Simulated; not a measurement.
**Pb: the effect of target pressure**

Crystal: Pb.

```
CELL_PARAMETERS angstrom
-1.97966 1.97966 1.97966
1.97966 -1.97966 1.97966
1.97966 1.97966 -1.97966
ATOMIC_POSITIONS crystal
Pb 0.00000 0.00000 0.00000
```

This isn't the form of Pb at room conditions, which is fcc.

Alike in all runs:

| Item | Value |
| --- | --- |
| Program | unnamed code |
| Task | relaxation of cell and atoms |
| Functional | PBEsol |
| Potentials or basis | all-electron LAPW, scalar-relativistic |
| Basis error allowed | 0.001 eV/atom |
| k mesh | 9 × 9 × 9 |
| Occupations | fermi-dirac, width 0.05 eV |
| Spin | no spin polarisation |

Each run relaxes the cell or the atoms first.

| target pressure | relaxed volume (Å³/atom) |
| --- | --- |
| 0 GPa | 29.65 |
| 5 GPa | 27.24 |
| 10 GPa | ? |
| 20 GPa | 23.52 |
| 30 GPa | 22.04 |

Q: What does the run with target pressure 10 GPa give?

A: Relaxed volume 25.65 Å³/atom.

Worked out: In Murnaghan's law V^(-B') rises as a straight line in P. The other rows fit best with B' = 4.4, V0 = 29.65 Å³/atom and B0 = 49 GPa, which gives 25.65 Å³/atom at 10 GPa, against the run's 25.65.

Caveats: the volume moved by over 15 % (some runs).

Time and hardware: 5 timed runs behind this (PBEsol cell relaxation) took 8.9 to 14 s of wall time each (median 13 s), on one thread of Arm Neoverse V1. Launch command: `dft run input.yaml --threads 1 --pin off --max-ram 3072MiB --backend cpu --events-out ev --progress --plain --runs-dir out`. The hosts were shared, so the times are rough. The program was a development build.
